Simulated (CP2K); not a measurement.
ZrSe3:

```
Zr Se
1.0
     5.41090    0.00000    0.00000
     0.00000    3.74880    0.00000
    -1.22942    0.00000    9.36363
Zr Se
2 6
Direct
  0.71500 0.75000 0.34400
  0.28500 0.25000 0.65600
  0.11200 0.75000 0.83100
  0.88800 0.25000 0.16900
  0.54400 0.75000 0.82600
  0.45600 0.25000 0.17400
  0.23800 0.75000 0.44600
  0.76200 0.25000 0.55400
```

Program: CP2K 2026.2. Alike in all runs: task band structure; no spin polarisation; cell as given; k mesh 5 × 7 × 3.

Q: Order these runs on this cell by their band gap on the k mesh, lowest first.
A. level SCAN; potentials or basis POTENTIAL_UZH Zr GTH-SCAN-q12, Se GTH-SCAN-q6; TZVP-MOLOPT-SCAN-GTH basis; smearing fermi-dirac 0.01 eV; EPS_DEFAULT 1.0E-10; NGRIDS 5; points a segment of the path (NPOINTS) 8; bands added on the path 6
B. level TB-mBJ; potentials or basis POTENTIAL_UZH Zr GTH-PBE-q12, Se GTH-PBE-q6; TZVP-MOLOPT-PBE-GTH basis; smearing fermi-dirac 0.0259 eV; EPS_DEFAULT 1.0E-9; NGRIDS 4; points a segment of the path (NPOINTS) 6; bands added on the path 2
C. level TASK; potentials or basis POTENTIAL_UZH Zr GTH-SCAN-q12, Se GTH-SCAN-q6; TZVP-MOLOPT-SCAN-GTH basis; smearing fermi-dirac 0.05 eV; EPS_DEFAULT 1.0E-10; NGRIDS 4; points a segment of the path (NPOINTS) 10; bands added on the path 6

A: B (0.68 eV), A (0.85 eV), C (1.09 eV).

Caveats: the mesh misses the band edges, which the band path finds closer together; the basis of atomic orbitals isn't converged, which shifts pressures, moduli and gaps; this is a model potential without an energy functional, so only levels have meaning (some runs).

Wall times with 8 atoms in the input: TB-mBJ band structure, 1.9 min; SCAN band structure, 2.2 min; TASK band structure, 2.2 min. They ran on 3 MPI ranks of Arm Neoverse V1. Launch command: `OMP_NUM_THREADS=1 mpirun -n 3 cp2k.psmp -i zrse3_bands.inp -o zrse3_bands.out`. This isn't a like-for-like benchmark. The hosts were shared, so the times are rough.
